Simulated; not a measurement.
## Relaxation: CsCu2Br3

The input file (plane waves):

```yaml
crystal:
  lattice:
    - [4.979759, 6.229113, 0.0]
    - [4.979759, -6.229113, 0.0]
    - [0.0, 0.0, -5.865198]
  atoms:
    - { symbol: Cs, position: [0.678, 0.322, 0.75] }
    - { symbol: Cs, position: [0.322, 0.678, 0.25] }
    - { symbol: Cu, position: [0.844, 0.844, 0.0] }
    - { symbol: Cu, position: [0.156, 0.156, 0.5] }
    - { symbol: Cu, position: [0.156, 0.156, 0.0] }
    - { symbol: Cu, position: [0.844, 0.844, 0.5] }
    - { symbol: Br, position: [0.1181, 0.8819, 0.75] }
    - { symbol: Br, position: [0.8819, 0.1181, 0.25] }
    - { symbol: Br, position: [0.596, 0.8332, 0.75] }
    - { symbol: Br, position: [0.404, 0.1668, 0.25] }
    - { symbol: Br, position: [0.8332, 0.596, 0.25] }
    - { symbol: Br, position: [0.1668, 0.404, 0.75] }
  symmetry: { tolerance: 0.0003 }
kpoints:
  mp_grid: { grid: [4, 4, 5], shift: [0, 0, 0] }
magnetization:
  spin_polarized: false
scf:
  occupations: { method: fermi_dirac }
  lower_state_search: "off"
hamiltonian:
  pseudopotentials: { kind: paw }
  xc: pbe
basis:
  ecutwfc: 420
  fft_grid_basis: typed
relax:
  max_steps: 60
  cell: { p_target: 0.0 }
output:
  forces: true
  stress: true
  eigenvalues: true
  bader: true
  populations: true
  elf: true
  write_potential: true
  volumetric_format: npy
  dos:
    e_range: [-12, 8]
    de: 0.05
    projected: { site_lists: { Br: [Br], Cs: [Cs], Cu: [Cu] } }
checkpoint:
  read: saved_state
```

Launch command:

```bash
dft run input.yaml --threads 2 --pin off --max-ram 2560MiB --backend cpu --events-out ev --progress --plain --runs-dir out
```

Origin of the cell: a database entry, scaled a little.

The smearing width isn't typed, so it takes its default of 0.1 eV.

The saved state is a converged single point of the same cell.

Steps («new basis» is an SCF on plane waves selected anew at the same cell):

```tsv
step	ΔF (meV/atom)	max force component (eV/Å)	P (GPa)	volume (Å³)	SCF iterations	step was
1	0.0	0.159	-0.06	363.87	7	accepted
2	-2.8	0.047	0.13	368.04	7	accepted
3	-5.0	0.055	0.15	374.50	7	accepted
4	-6.2	0.057	0.10	378.37	7	accepted
5	-6.6	0.023	0.03	379.50	8	accepted
6	-6.6	0.006	-0.01	378.96	7	accepted
7	-6.8	0.006	0.00	378.96	9	new basis
```

The starting structure.

Space group Cmcm (No. 63); the run's cell has a = 7.975 Å, b = 7.975 Å, c = 5.865 Å, α = 90.00°, β = 90.00°, γ = 102.72°. Shortest distances: Br–Cu 2.45 Å, Cu–Cu 2.93 Å.

The relaxed structure.

Space group Cmcm (No. 63); the run's cell has a = 8.384 Å, b = 8.384 Å, c = 5.610 Å, α = 90.00°, β = 90.00°, γ = 106.05°. Shortest distances: Br–Cu 2.46 Å, Cu–Cu 2.81 Å.

```
CELL_PARAMETERS angstrom
5.04235 6.69787 0.00000
5.04235 -6.69787 0.00000
0.00000 0.00000 -5.61040
ATOMIC_POSITIONS crystal
Cs 0.68328 0.31672 0.75000
Cs 0.31672 0.68328 0.25000
Cu 0.85617 0.85617 0.00000
Cu 0.14383 0.14383 0.50000
Cu 0.14383 0.14383 0.00000
Cu 0.85617 0.85617 0.50000
Br 0.11768 0.88232 0.75000
Br 0.88232 0.11768 0.25000
Br 0.61032 0.83942 0.75000
Br 0.38968 0.16058 0.25000
Br 0.83942 0.61032 0.25000
Br 0.16058 0.38968 0.75000
```

- Free energy lowered by: 6.8 meV/atom
- Volume change: 4.15 %
- Final pressure: 0.00 GPa
- Relaxation steps listed: 7
- Gap on the mesh: 1.55 eV

Caveats: the relaxation held the start's symmetry, so the end may be a saddle point.

The run took 310 s of wall time on 2 CPU thread(s) of a shared host, from a saved density.
